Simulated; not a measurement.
TiAl$_{3}$ as a strained film

These are results of an electronic-structure code, DFT PBE, scalar-relativistic, plane waves, PAW, not measurements. (420 eV cutoff, 10×10×4 k-mesh, Gaussian smearing of 0.10 eV, no spin polarisation)

Reference structure (relaxed):

```xyz
8
Lattice="3.8453 0.0000 0.0000 0.0000 3.8453 0.0000 0.0000 0.0000 8.6228" Properties=species:S:1:pos:R:3 pbc="T T T"
Ti    0.0000    0.0000    0.0000
Ti    1.9227    1.9227    4.3114
Al    1.9227    1.9227    0.0000
Al    0.0000    1.9227    2.1557
Al    1.9227    0.0000    2.1557
Al    0.0000    0.0000    4.3114
Al    1.9227    0.0000    6.4671
Al    0.0000    1.9227    6.4671
```

The a-b plane is strained alike in both directions, as on a substrate, while c and the atoms relax within the symmetry that the strain leaves. Stress is positive in compression; energies are free energies at the smearing used, per atom. In a metal the modulus and the response of c depend on the k mesh and the smearing, and in simple metals such as Al they can be off by tens of per cent.

```tsv
strain (%)	c (Å)	σ in plane (GPa)	ΔE (meV/atom)
-3.0	8.7234	9.12	25.42
-2.0	8.6909	5.76	10.89
-1.0	8.6579	2.71	2.59
+0.0	8.6228	-0.05	0.00
+1.0	8.5898	-2.53	2.63
+2.0	8.5514	-4.72	9.96
+3.0	8.5098	-6.64	21.46
```

Q: Get the biaxial modulus twice, from the stresses and from the energies of the innermost pair.

A: From stress: M = −Δσ/Δε = (2.71 − (-2.53)) / 0.020 = 262 GPa. Two in-plane directions each store σε/2, so the energy density is Mε²: M = (mean ΔE)/(V ε²) = 2.61 meV / (15.938 Å³ × 0.010²) × 0.16022 GPa Å³/meV = 262 GPa. The two agree.

Q: How well does Mε², with M from the stresses, predict the outermost points?

A: 23.5 meV predicted against 25.4 computed at -3.0 %; 23.5 meV predicted against 21.5 computed at +3.0 %. Compression costs more than stretching, the usual sign of bonds that stiffen as they shorten.

Q: How does c respond, and up to what thickness can a film with 1 % or 2 % misfit stay coherent on a thick substrate?

A: c answers with ε_c = −0.39 ε. In an isotropic solid that ratio is 2ν/(1 − ν), so ν = r/(2 + r) = 0.16. A film of thickness h stores Mε²h per area, 26.2 mJ/m² per nm at 1 %. The Matthews–Blakeslee balance for pure edge misfit dislocations, h = b/(8πf(1 + ν)) × (ln(h/b) + 1), with b taken as the in-plane vector a = 3.85 Å, solved by iteration, gives 4.6 nm at f = 1 % and 1.6 nm at 2 %. This is an isotropic estimate in which the moduli cancel; the real Burgers vector, glide system, anisotropy and slow kinetics can shift it by a factor of a few, mostly upward.

Wall time of the runs with 8 atoms in the input, where recorded: PBE single point, 7 s; PBE cell relaxation (6 runs), 27 to 34 s each. They ran on one thread of Intel Xeon 6975P-C (Granite Rapids). Launch command: `dft run input.yaml --threads 1 --pin off --max-ram 2560MiB --backend cpu --events-out ev --progress --plain --runs-dir out`. Each time covers all that its run computed. The hosts were shared, so the times are rough. The program was a development build.
